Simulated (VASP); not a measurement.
Wanted: the native input for a VASP 6.6.1 run.

```yaml
Task: band structure
Functional: LAK
Potentials_or_basis: VASP PAW PBE potentials, release 64 (Sc_sv, S)
Cutoff: 520 eV
k_mesh: 9 × 9 × 9
Occupations: fermi-dirac, width 0.05 eV
Spin: no spin polarisation
Further_INCAR_settings: ALGO = Normal; EDIFF = 1e-06; NBANDS = 16
```

The structure of ScS lies in POSCAR:

```
ScS
1.0
    0.0000000000      2.5830000000      2.5830000000
    2.5830000000      0.0000000000      2.5830000000
    2.5830000000      2.5830000000      0.0000000000
Sc S
1 1
Direct
    0.5000000000      0.5000000000      0.5000000000
    0.0000000000      0.0000000000      0.0000000000
```

The input as run:

INCAR

```
PREC = Accurate ; ENCUT = 520
EDIFF = 1E-6 ; ISMEAR = -1
SIGMA = 0.05 ; LREAL = False
LASPH = True ; NELM = 100
ALGO = Normal ; ISIF = 2
LWAVE = False ; LCHARG = False
LMAXMIX = 4 ; METAGGA = LAK
LMIXTAU = True ; NBANDS = 16
```

KPOINTS

```
Automatic mesh
0
Gamma
  9 9 9
```

KPOINTS_OPT

```
path GXWKGLUWLK,UX
20
line-mode
reciprocal
 0.0000000000  0.0000000000  0.0000000000  G
 0.5000000000  0.0000000000  0.5000000000  X

 0.5000000000  0.0000000000  0.5000000000  X
 0.5000000000  0.2500000000  0.7500000000  W

 0.5000000000  0.2500000000  0.7500000000  W
 0.3750000000  0.3750000000  0.7500000000  K

 0.3750000000  0.3750000000  0.7500000000  K
 0.0000000000  0.0000000000  0.0000000000  G

 0.0000000000  0.0000000000  0.0000000000  G
 0.5000000000  0.5000000000  0.5000000000  L

 0.5000000000  0.5000000000  0.5000000000  L
 0.6250000000  0.2500000000  0.6250000000  U

 0.6250000000  0.2500000000  0.6250000000  U
 0.5000000000  0.2500000000  0.7500000000  W

 0.5000000000  0.2500000000  0.7500000000  W
 0.5000000000  0.5000000000  0.5000000000  L

 0.5000000000  0.5000000000  0.5000000000  L
 0.3750000000  0.3750000000  0.7500000000  K

 0.6250000000  0.2500000000  0.6250000000  U
 0.5000000000  0.0000000000  0.5000000000  X
```

Potentials or basis: VASP PAW PBE potentials, release 64 (Sc_sv, S).

Command:

```console
$ cat potpaw_PBE.64/Sc_sv/POTCAR potpaw_PBE.64/S/POTCAR > POTCAR
$ mpirun -np 1 vasp_std > vasp.out
```

Results of the run:

The pressure is 6.5 GPa. The band gap along the path is none (metal or under the smearing width).

Caveat: the PAW data sets were made with another functional, which shifts forces and pressure a little.

Run time: 6.2 min on 1 thread of AMD EPYC 7R43 64-Core Processor (Zen 3), with other jobs on the host, peak memory 0.14 GiB.
